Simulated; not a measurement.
# CoCu2SnSe4 (I-42m): energies of magnetic orders

The task here is to estimate one member of a computed series from the others.

Program: an electronic-structure code. Level of theory: DFT PBE, scalar-relativistic, plane waves, PAW. These are calculated values, not measurements.

4 further runs of the same task are left out: 4 set aside as unsound or not needed.

## The starting structure

Symmetry: I-42m, No. 121, tetragonal system. Conventional cell: a = 5.724 Å, b = 5.724 Å, c = 11.294 Å, α = 90.00°, β = 90.00°, γ = 90.00°. Co (site symmetry -42m) is surrounded by 4 Se at 2.38 Å. Around Cu (site symmetry -4) lie 4 Se at 2.42 Å. Sn (site symmetry -42m) is surrounded by 4 Se at 2.66 Å. Se (site symmetry m) has 1 Co at 2.38 Å and 2 Cu at 2.42 Å and 1 Sn at 2.66 Å as nearest neighbours.

Coordinates:

```cif
data_structure
_symmetry_space_group_name_H-M 'I-42m'
_symmetry_Int_Tables_number 121
_cell_length_a 5.7237
_cell_length_b 5.7237
_cell_length_c 11.2939
_cell_angle_alpha 90.000
_cell_angle_beta 90.000
_cell_angle_gamma 90.000
_cell_volume 369.99
loop_
_atom_site_label
_atom_site_type_symbol
_atom_site_symmetry_multiplicity
_atom_site_Wyckoff_symbol
_atom_site_fract_x
_atom_site_fract_y
_atom_site_fract_z
_atom_site_occupancy
Co1 Co 2 a 0.00000 0.00000 0.00000 1
Cu1 Cu 4 d 0.00000 0.50000 0.25000 1
Sn1 Sn 2 b 0.50000 0.50000 0.00000 1
Se1 Se 8 i 0.22819 0.22819 0.13282 1
```

This cell comes from an earlier session at PBE: 23.125 Å³/atom at -0.01 GPa, on a 8×8×8 mesh.

The first run:

Contents of input.yaml:

```yaml
crystal:
  lattice:
    - [5.7236633272, 0.0, 0.0]
    - [0.0, 5.7236633272, 0.0]
    - [0.0, 0.0, 11.2939318723]
  atoms:
    - { symbol: Co, position: [0.0, 0.0, 0.0], spin: 3.0 }
    - { symbol: Cu, position: [0.0, 0.5, 0.25] }
    - { symbol: Cu, position: [0.5, 0.0, 0.25] }
    - { symbol: Sn, position: [0.0, 0.0, 0.5] }
    - { symbol: Se, position: [0.2281916165, 0.2281916165, 0.1328228458] }
    - { symbol: Se, position: [-0.2718083835, 0.2718083835, 0.3671771542] }
    - { symbol: Se, position: [0.2718083835, 0.2718083835, 0.6328228458] }
    - { symbol: Se, position: [0.2718083835, -0.2718083835, 0.3671771542] }
    - { symbol: Co, position: [0.5, 0.5, 0.5], spin: 3.0 }
    - { symbol: Cu, position: [0.5, 1.0, 0.75] }
    - { symbol: Cu, position: [1.0, 0.5, 0.75] }
    - { symbol: Sn, position: [0.5, 0.5, 1.0] }
    - { symbol: Se, position: [0.7281916165, 0.7281916165, 0.6328228458] }
    - { symbol: Se, position: [0.2281916165, 0.7718083835, 0.8671771542] }
    - { symbol: Se, position: [0.7718083835, 0.7718083835, 1.1328228458] }
    - { symbol: Se, position: [0.7718083835, 0.2281916165, 0.8671771542] }
basis:
  ecutwfc: 420
  ecutrho_ratio: 4
kpoints:
  mp_grid: { grid: [4, 4, 2] }
hamiltonian:
  xc: pbe
scf:
  occupations: { method: gaussian, width: 0.05 }
  lower_state_search: "off"
output:
  forces: true
  stress: true
  eigenvalues: true
  populations: true
magnetization:
  spin_polarized: true
```

Run with:

```
> dft run input.yaml --threads 8 --pin off --max-ram 22528MiB --backend cpu --events-out ev --progress --plain --runs-dir out
```

Steps of the session up to this table: Ferromagnetic, larger cell; Antiferromagnetic, propagation vector (1, 1, 1); Antiferromagnetic, propagation vector (1/2, 1/2, 0); Antiferromagnetic, propagation vector (1/2, 0, 1/2); No spin polarisation.

One of the session's tables, all rows but one given; the rest of the session is left out.

| order | above the lowest (meV/atom) | largest moment (μB) | pressure (GPa) |
| --- | --- | --- | --- |
| ferromagnetic | ? | ? | ? |
| antiferromagnetic, propagation vector (1, 1, 1) | 0.6 | 1.96 | -0.2 |
| antiferromagnetic, propagation vector (1/2, 1/2, 0) | 2.7 | 1.96 | -0.1 |
| antiferromagnetic, propagation vector (1/2, 0, 1/2) | 0.0 | 1.94 | -0.2 |
| no spin polarisation | 62.2 | 0.00 | -1.4 |

Estimate the missing values for ferromagnetic.

The run gave: above the lowest (meV/atom): 5.5; largest moment (μB): 1.97; pressure (GPa): 0.0. In the column «above the lowest (meV/atom)» it lies between antiferromagnetic, propagation vector (1/2, 1/2, 0) (2.7) and no spin polarisation (62.2).

The first row is the run of the earlier session that started with parallel moments (-5784.8599 eV/atom).

Limits of these values: Only these orders were tried, at zero temperature; the one found in experiment may not be among them.

Wall times with 8 to 16 atoms in the input, where recorded: PBE single point (7 runs), 16 to 96 s each; PBE cell relaxation (2 runs), 4.7 to 13 min each. They ran on 8 threads of Intel Xeon at 2.7 GHz. The times give a sense of scale, and aren't a controlled comparison. The hosts were shared with other jobs. The program was a development build.
